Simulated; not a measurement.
The system is Mo2N.

```
CELL_PARAMETERS angstrom
-2.10000 2.10000 4.00000
2.10000 -2.10000 4.00000
2.10000 2.10000 -4.00000
ATOMIC_POSITIONS crystal
Mo 0.74200 0.74200 0.00000
Mo 0.49200 0.99200 0.50000
Mo 0.00800 0.50800 0.50000
Mo 0.25800 0.25800 0.00000
N 0.75000 0.25000 0.50000
N 0.00000 0.00000 0.00000
```

- Program: an electronic-structure code
- Task: relaxation of cell and atoms
- Functional: r2SCAN
- Dispersion: rVV10
- Potentials or basis: built-in PAW
- Cutoff: 500 eV (not typed: the program's choice for these potentials)
- k mesh: 9 × 9 × 9
- Occupations: fermi-dirac, width 0.05 eV
- Spin: no spin polarisation

At the start: volume 11.76 Å³/atom.

**Question.** Where does the relaxation end?

**Answer.** It ends after 6 steps and the volume is 11.88 Å³/atom (+1.0 %); space group I4_1/amd (No. 141, to 0.05 Å).

The path:
| step | energy change (eV) | largest force (eV/Å) | volume (Å³) |
| --- | --- | --- | --- |
| 1 | 0.0000 | 0.5313 | 70.56 |
| 2 | -0.0599 | 0.1585 | 71.44 |
| 3 | -0.0661 | 0.0161 | 71.30 |
| 4 | -0.0661 | 0.0056 | 71.29 |
| 5 | -0.0661 | 0.0000 | 71.29 |
| 6 | -0.0666 | 0.0001 | 71.29 |

Final structure:
```yaml
crystal:
  lattice:
    - [-2.12457, 2.12457, 3.94857]
    - [2.12457, -2.12457, 3.94857]
    - [2.12457, 2.12457, -3.94857]
  atoms:
    - { symbol: Mo, position: [0.73589, 0.73589, 0.00000] }
    - { symbol: Mo, position: [0.48589, 0.98589, 0.50000] }
    - { symbol: Mo, position: [0.01411, 0.51411, 0.50000] }
    - { symbol: Mo, position: [0.26411, 0.26411, 0.00000] }
    - { symbol: N, position: [0.75000, 0.25000, 0.50000] }
    - { symbol: N, position: [0.00000, 0.00000, 0.00000] }
```

Caveat: the plane-wave basis is chosen anew once the cell has moved, so the energies of steps on either side of that aren't comparable; pairwise dispersion overbinds metals, which lowers pressure and volume; the PAW data sets come from PBE, with cores solved anew for the run's functional, which leaves a small shift of forces and pressure.

Cost: the run behind this (6 atoms in its input) took 2.1 min on 2 threads of Arm Neoverse V1, with a peak memory of 0.96 GiB. Launch command: `dft run input.yaml --threads 2 --pin off --max-ram 5632MiB --backend cpu --events-out ev --progress --plain --runs-dir out`. The host was shared, so the time is rough. The program was a development build.
